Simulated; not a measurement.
**Point defect: Ni on a H site in LiH**

Computed with DFT PBE, scalar-relativistic, plane waves, PAW. Settings: 420 eV cutoff, 2×2×2 k-mesh, shifted by half a step, Gaussian smearing of 0.01 eV, collinear spin.

Host crystal, relaxed:

```
Li H
1.0
     0.00000    2.00355    2.00355
     2.00355    0.00000    2.00355
     2.00355    2.00355    0.00000
Li H
1 1
Direct
  0.00000 0.00000 0.00000
  0.50000 0.50000 0.50000
```

Supercell of 32 atoms, rows in host cell vectors: 1 -3 1; -3 1 1; 1 1 -3. Atoms relax at the host's cell, keeping the symmetry that the supercell leaves at the site. The cell is small, so energies carry finite-size errors of tenths of an eV. The host's Kohn–Sham gap is 2.98 eV. Atoms are taken from and returned to the elements' standard states. Charged cells are corrected for image charges with the computed static dielectric tensor (mean 14.9) and aligned with the host's potential at far atoms (alignment terms reach 0.71 eV; the program doubts the alignment in some charges, where it is up to 0.71 eV). No band-filling term is added, and the Fermi level counts from the host's valence band top.

Starting moments were lost in some runs.

Defect: Ni on a H site set at (0.500, 0.500, 0.500) of the host cell. Before relaxation its nearest neighbours are 6 Li at 2.00 Å.

```tsv
charge	E_f at the valence band top (eV)	over the neutral state (eV)	moment (μB)	largest move (Å)	atoms near the site
+1	3.85	-1.27	0.50	0.27	6 Li at 2.27 Å
0	5.13	0.00	1.00	0.23	6 Li at 2.23 Å
-1	7.16	2.03	0.00	0.19	6 Li at 2.19 Å
```

Among the charges computed the stable one is +1 at the valence band top, changing to 0 at 1.27 eV, changing to -1 at 2.03 eV. In charge +1, 0 the cell has partly filled bands: a level of the defect may be part filled, the carrier may sit in the host's bands, or levels may cross between the k points, so transitions that involve it are doubtful. Fractional moments come from partly filled bands of the small cell.

Timing: 7 of the runs behind this needed 1.2 to 17 s of wall time each (median 9.1 s), on 1 to 4 threads of Arm Neoverse V2 or Intel Xeon Platinum 8488C (Sapphire Rapids), where recorded. For example: PBE single point, 1.2 s on 4 threads; PBE relaxation (3 runs), 9.1 to 13 s each on 4 threads. The times give a sense of scale, and aren't a controlled comparison. Some machines were shared with other jobs. The program was a development build.
